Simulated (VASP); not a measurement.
Runs of VASP 6.6.1 on TlCl. It takes space group Fm-3m (No. 225, cubic). The conventional cell has a = 6.462 Å, b = 6.462 Å, c = 6.462 Å, α = 90.00°, β = 90.00°, γ = 90.00°. Tl (site symmetry m-3m) is surrounded by 6 Cl at 3.23 Å. Around Cl (site symmetry m-3m) lie 6 Tl at 3.23 Å. The cell comes from a database or a generator and needn't be the stable form of this composition.

```csv
task,cell,cutoff (eV),target pressure,gap on the mesh (eV),pressure (GPa)
relaxation of cell and atoms,relaxed to 3 GPa,600,3 GPa,1.98,3.0
relaxation of cell and atoms,relaxed to 22 GPa,600,22 GPa,0.29,22.0
single point,"Fm-3m, 29.79 Å³/atom",520,-,1.98,2.9
single point,"Fm-3m, 22.26 Å³/atom",520,-,0.29,(a)
```

Alike in all rows: level PBE+D3(BJ); potentials or basis VASP PAW PBE potentials, release 64 (Tl_d, Cl); no spin polarisation; k mesh 8 × 8 × 8; smearing gaussian 0.01 eV.

Problem. Estimate the missing entries.

Solution. (a) 21.9.

Caveats: spin-orbit coupling is left out, which as a rule narrows the gap of such compounds by several tenths of an eV; the cell is relaxed towards a set pressure, so the enthalpy falls and the energy may rise (some runs); the volume moved by over 15 % at a fixed basis, so the end points are rough (some runs); so large a pressure means that the cell lies far from this level's equilibrium, or that cutoff or potentials fall short (some runs).

A k mesh can miss the band edges, and the runs leave out spin-orbit coupling on Tl.

Wall times with 2 atoms in the input: PBE+D3(BJ) single point (2 runs), 11 to 19 s each; PBE+D3(BJ) cell relaxation (2 runs), 81 to 88 s each. They ran on one MPI rank of Intel Xeon 6975P-C (Granite Rapids). Launch command: `mpirun -np 1 vasp_std > vasp.out`. Each time covers all that its run computed. The hosts were shared, so the times are rough.
